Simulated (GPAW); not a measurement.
Runs of GPAW 26.7.0 on TiTe2. It takes space group P-3m1 (No. 164, trigonal). Conventional cell: a = 3.777 Å, b = 3.777 Å, c = 6.498 Å, α = 90.00°, β = 90.00°, γ = 120.00°. Around Te (site symmetry 3m) lie 3 Ti at 2.77 Å. Ti (site symmetry -3m) has 6 Te at 2.77 Å as nearest neighbours. 

| task | level | potentials or basis | spin | cell | k mesh | cutoff (eV) | smearing | maxiter | band path | band points | spin axis theta (degrees) | spin axis phi (degrees) | other keys | mesh quality | gap on the mesh (eV) | pressure (GPa) | relaxed volume (Å³/atom) | largest force (eV/Å) |
| --- | --- | --- | --- | --- | --- | --- | --- | --- | --- | --- | --- | --- | --- | --- | --- | --- | --- | --- |
| band structure | M06-L | GPAW PAW data sets (gpaw-data 1.2.1), pw | SOC, no magnetisation | as given | 6 × 6 × 3 | 600 | fermi-dirac 0.05 eV | 150 | GMKGALHA,LM,KH | 80 | 90 | 0 | - | not flagged | - | 0.7 | - | 0.01 |
| relaxation of cell and atoms | PBEsol+D4 | PAW data sets generated in the run's folder for this functional, pw | off | relaxed to 1 GPa | 6 × 6 × 3 | 600 | fermi-dirac 0.05 eV | 150 | - | - | - | - | - | not flagged | none | 1.0 | - | 0.01 |
| relaxation of cell and atoms | PBE+D3(BJ) | GPAW PAW data sets (gpaw-data 1.2.1), pw | off | relaxed | 6 × 6 × 3 | 600 | fermi-dirac 0.05 eV | 150 | - | - | - | - | - | not flagged | none | 0.0 | 25.02 | - |
| phonons | PBEsol+D3 | PAW data sets generated in the run's folder for this functional, pw | off | relaxed | 8 × 8 × 4 | 510 | fermi-dirac 0.025 eV | 75 | - | - | - | - | several, not listed | not flagged | none | 0.0 | - | - |
| ts | PBE+TS | GPAW PAW data sets (gpaw-data 1.2.1), pw | off | as given | 8 × 8 × 4 | 600 | fermi-dirac 0.05 eV | 60 | - | - | - | - | several, not listed | not flagged | none | - | - | (a) |
| one-shot levels on a semilocal density | PBE | GPAW PAW data sets (gpaw-data 1.2.1), pw | off | as given | 5 × 5 × 3 | 500 | fermi-dirac 0.05 eV | 150 | - | - | - | - | - | coarse | none | 0.7 | - | 0.02 |
| relaxation of cell and atoms | WC | PAW data sets generated in the run's folder for this functional, pw | off | relaxed | 6 × 6 × 3 | 600 | fermi-dirac 0.05 eV | 150 | - | - | - | - | - | not flagged | none | 0.0 | (b) | - |
| band structure | LDA | PAW data sets generated in the run's folder for this functional, pw | off | as given | 6 × 6 × 3 | 600 | fermi-dirac 0.05 eV | 150 | GMKGALHA,LM,KH | 80 | - | - | - | not flagged | - | -4.6 | - | 0.38 |
| band structure | PBE | GPAW PAW data sets (gpaw-data 1.2.1), pw | SOC, no magnetisation | as given | 6 × 6 × 3 | 600 | fermi-dirac 0.05 eV | 150 | GMKGALHA,LM,KH | 60 | 90 | 45 | - | not flagged | - | 0.4 | - | (c) |

Problem. Estimate the missing entries.

Solution. (a) 0.07; (b) 25.30; (c) 0.05.

Caveats: some runs use coarse meshes; the real-space grid changes only in steps as the cell moves (some runs); this functional lacks dispersion, which binds the layers, so the pressure and a relaxed spacing across them are unreliable (some runs); spin-orbit coupling was added after a scalar SCF, so levels and gaps hold it while energy, forces, pressure and moments don't (some runs); this program's spin-orbit splittings come out too wide for heavy elements (some runs); the cutoff is short for stress and forces, so pressures can be off by a GPa or more (some runs); the PAW data sets were made with another functional, which shifts forces and pressure a little (some runs); one-shot exact exchange on a metal's smeared states is rough (some runs).

A k mesh can miss the band edges, and rows without SOC leave out spin-orbit coupling on Te.

A gap of «none» marks a metal or a gap under the smearing width.

Timing: 9 timed runs behind this took 54 s to 18 min of wall time each (median 4.3 min), on one thread of Arm Neoverse V1. Among them: PBE band structure (3 atoms), 94 s; LDA band structure (3 atoms), 2 min; PBE+D3(BJ) cell relaxation (3 atoms), 3.5 min; PBEsol+D4 cell relaxation (3 atoms), 5.3 min; M06-L band structure (3 atoms), 8.7 min; PBEsol+D3 phonon run, 18 min. This isn't a like-for-like benchmark. The hosts were shared, so the times are rough.
